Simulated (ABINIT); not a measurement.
# ZrC (Fm-3m) in ABINIT: notebook, part 2 of 2

ABINIT 10.8.3 (patched build). Earlier steps stand in the parts before.

## Step 5: Equation of state, PBE

The input, run.abi:

```
# Datasets: one volume each
ndtset 7
getwfk -1
scalecart1 3*0.9795861087
scalecart2 3*0.9864848297
scalecart3 3*0.9932883884
scalecart4 3*1.0000000000
scalecart5 3*1.0066227096
scalecart6 3*1.0131594038
scalecart7 3*1.0196128224

# Pseudopotentials
pp_dirpath "./"
pseudos "Zr.GGA_PBE-JTH.xml, C.GGA_PBE-JTH.xml"

# Structure
acell 3*1.0
rprim
     0.0000000000     4.4692022847     4.4692022847
     4.4692022847     0.0000000000     4.4692022847
     4.4692022847     4.4692022847     0.0000000000
ntypat 2
znucl 40 6
natom 2
typat 1 2
xred
     0.5000000000     0.5000000000     0.5000000000
     0.0000000000     0.0000000000     0.0000000000

# Plane-wave basis
ecut 707.496042 eV
pawecutdg 48.0

# k points
kptopt 1
ngkpt 10 10 10
nshiftk 1
shiftk 0.0 0.0 0.0

# Exchange and correlation
ixc 11

# Bands and occupations
nband 12
occopt 3
tsmear 0.00183747

# SCF cycle
nstep 100
tolvrs 1.0e-9

# Output
iomode 3
prtwf 1
prtden 0
prteig 0
prtebands 0
enunit 2
```

Launch:

```bash
abinit run.abi > log 2>&1
```

Hardware: 1 thread of Arm Neoverse V1, shared host.

The run converged. Its results:

```
Equilibrium volume                      : 13.05 Å³/atom
Bulk modulus                            : 221 GPa
Pressure derivative of the bulk modulus : 4.2 (rough: it moves with the points fitted)
```

Energy against volume, from the lowest point:
```tsv
volume (Å³/atom)	energy (meV/atom)
12.434	21.21
12.699	6.43
12.963	0.00
13.228	1.34
13.493	9.62
13.757	24.10
14.022	44.11
```

Caveat: pressures at fixed basis lie under the slope of the energies.

## Step 6: Equation of state, LDA

run.abi, as its differences from that of step 5:

```diff
@@ -13,10 +13,10 @@
 pp_dirpath "./"
-pseudos "Zr.GGA_PBE-JTH.xml, C.GGA_PBE-JTH.xml"
+pseudos "Zr.LDA_PW-JTH.xml, C.LDA_PW-JTH.xml"
 
 # Structure
-acell 3*1.0
+acell 6.3204064841 6.3204064841 6.3204064841
 rprim
-     0.0000000000     4.4692022847     4.4692022847
-     4.4692022847     0.0000000000     4.4692022847
-     4.4692022847     4.4692022847     0.0000000000
+     0.0000000000     0.7071067812     0.7071067812
+     0.7071067812     0.0000000000     0.7071067812
+     0.7071067812     0.7071067812     0.0000000000
 ntypat 2
@@ -30,3 +30,3 @@
 # Plane-wave basis
-ecut 707.496042 eV
+ecut 26.0
 pawecutdg 48.0
@@ -40,3 +40,3 @@
 # Exchange and correlation
-ixc 11
+ixc 7
 
@@ -57,2 +57 @@
 prtebands 0
-enunit 2
```

Potentials or basis: JTH PAW LDA v2.0.

Launch:

```bash
abinit run.abi > log 2>&1
```

run.abo:

```text
.Version 10.8.3 of ABINIT
 DATASET    1 : space group Fm -3 m (#225); Bravais cF (face-center cubic)
================================================================================
 Values of the parameters that define the memory need for DATASET  1.
     intxc =       0    ionmov =       0      iscf =      17    lmnmax =      18
     lnmax =       6     mgfft =      30  mpssoang =       3    mqgrid =    3001
     natom =       2  nloc_mem =       2    nspden =       1   nspinor =       1
    nsppol =       1      nsym =      48    n1xccc =       1    ntypat =       2
    occopt =       3   xclevel =       1
       mpw =        1073          nfft =       27000          nkpt =          47
 PAW method is used; the additional fine FFT grid is defined by:
   mgfftf=        40    nfftf =     64000
================================================================================
================================================================================
[... 71 lines left out ...]
 DATASET    7 : space group Fm -3 m (#225); Bravais cF (face-center cubic)
================================================================================
 Values of the parameters that define the memory need for DATASET  7.
     intxc =       0    ionmov =       0      iscf =      17    lmnmax =      18
     lnmax =       6     mgfft =      30  mpssoang =       3    mqgrid =    3001
     natom =       2  nloc_mem =       2    nspden =       1   nspinor =       1
    nsppol =       1      nsym =      48    n1xccc =       1    ntypat =       2
    occopt =       3   xclevel =       1
       mpw =        1219          nfft =       27000          nkpt =          47
 PAW method is used; the additional fine FFT grid is defined by:
[... 1417 lines left out ...]
            acell      6.3204064841E+00  6.3204064841E+00  6.3204064841E+00 Bohr
           etotal1    -5.3513506197E+01
           etotal2    -5.3513338995E+01
           etotal3    -5.3512587005E+01
           etotal4    -5.3511309032E+01
           etotal5    -5.3509557231E+01
           etotal6    -5.3507381711E+01
           etotal7    -5.3504825179E+01
            fcart1    -0.0000000000E+00 -0.0000000000E+00 -0.0000000000E+00
                      -0.0000000000E+00 -0.0000000000E+00 -0.0000000000E+00
            fcart2    -0.0000000000E+00 -0.0000000000E+00 -0.0000000000E+00
                      -0.0000000000E+00 -0.0000000000E+00 -0.0000000000E+00
            fcart3    -0.0000000000E+00 -0.0000000000E+00 -0.0000000000E+00
                      -0.0000000000E+00 -0.0000000000E+00 -0.0000000000E+00
            fcart4    -0.0000000000E+00 -0.0000000000E+00 -0.0000000000E+00
                      -0.0000000000E+00 -0.0000000000E+00 -0.0000000000E+00
            fcart5    -0.0000000000E+00 -0.0000000000E+00 -0.0000000000E+00
                      -0.0000000000E+00 -0.0000000000E+00 -0.0000000000E+00
[... 38 lines left out ...]
                       0.0000000000E+00  0.0000000000E+00  0.0000000000E+00
           xangst1     2.3167211456E+00  2.3167211456E+00  2.3167211456E+00
                       0.0000000000E+00  0.0000000000E+00  0.0000000000E+00
           xangst2     2.3330366207E+00  2.3330366207E+00  2.3330366207E+00
                       0.0000000000E+00  0.0000000000E+00  0.0000000000E+00
           xangst3     2.3491270370E+00  2.3491270370E+00  2.3491270370E+00
                       0.0000000000E+00  0.0000000000E+00  0.0000000000E+00
           xangst4     2.3649999985E+00  2.3649999985E+00  2.3649999985E+00
                       0.0000000000E+00  0.0000000000E+00  0.0000000000E+00
           xangst5     2.3806627066E+00  2.3806627066E+00  2.3806627066E+00
                       0.0000000000E+00  0.0000000000E+00  0.0000000000E+00
           xangst6     2.3961219884E+00  2.3961219884E+00  2.3961219884E+00
                       0.0000000000E+00  0.0000000000E+00  0.0000000000E+00
           xangst7     2.4113843234E+00  2.4113843234E+00  2.4113843234E+00
                       0.0000000000E+00  0.0000000000E+00  0.0000000000E+00
             xred      5.0000000000E-01  5.0000000000E-01  5.0000000000E-01
                       0.0000000000E+00  0.0000000000E+00  0.0000000000E+00
 Calculation completed.
```

Hardware: 1 thread of Arm Neoverse V1, shared host.

What came out:

```
Equilibrium volume                      : 12.50 Å³/atom
Bulk modulus                            : 247 GPa
Pressure derivative of the bulk modulus : 4.1
```

Energy against volume, from the lowest point:
| volume (Å³/atom) | energy (meV/atom) |
| --- | --- |
| 12.434 | 0.00 |
| 12.699 | 2.27 |
| 12.963 | 12.51 |
| 13.228 | 29.89 |
| 13.493 | 53.73 |
| 13.757 | 83.33 |
| 14.022 | 118.11 |

Caveat: pressures at fixed basis lie under the slope of the energies.

## Step 7: The runs side by side

| task | level | potentials or basis | cutoff (eV) | fine-grid cutoff | gap on the mesh (eV) | pressure (GPa) | V0 of scaled cells (Å³/atom) | B0 (GPa) |
| --- | --- | --- | --- | --- | --- | --- | --- | --- |
| band structure | LDA | PseudoDojo NC SR LDA v0.4 stringent | 1116 | - | none | -12.3 | - | - |
| band structure | PW91 | JTH PAW PBE v2.0 | 544 | 1088.46 eV | none | -3.2 | - | - |
| equation of state | AM05 | JTH PAW PBE v2.0 | 544 | 1088.46 eV | - | - | 12.69 | 237 |
| equation of state | PBE | JTH PAW PBE v2.0 | 707 | 1306.15 eV | - | - | 13.05 | 221 |
| equation of state | LDA | JTH PAW LDA v2.0 | 707 | 1306.15 eV | - | - | 12.50 | 247 |

Alike in all rows: no spin polarisation; cell as given; k mesh 10 × 10 × 10; smearing fermi-dirac 0.05 eV.

Caveats: pressures at fixed basis lie under the slope of the energies (some runs); the PAW data sets were made with another functional, which shifts forces and pressure a little (some runs).

Absolute energies hang on the potentials; compare differences alone.
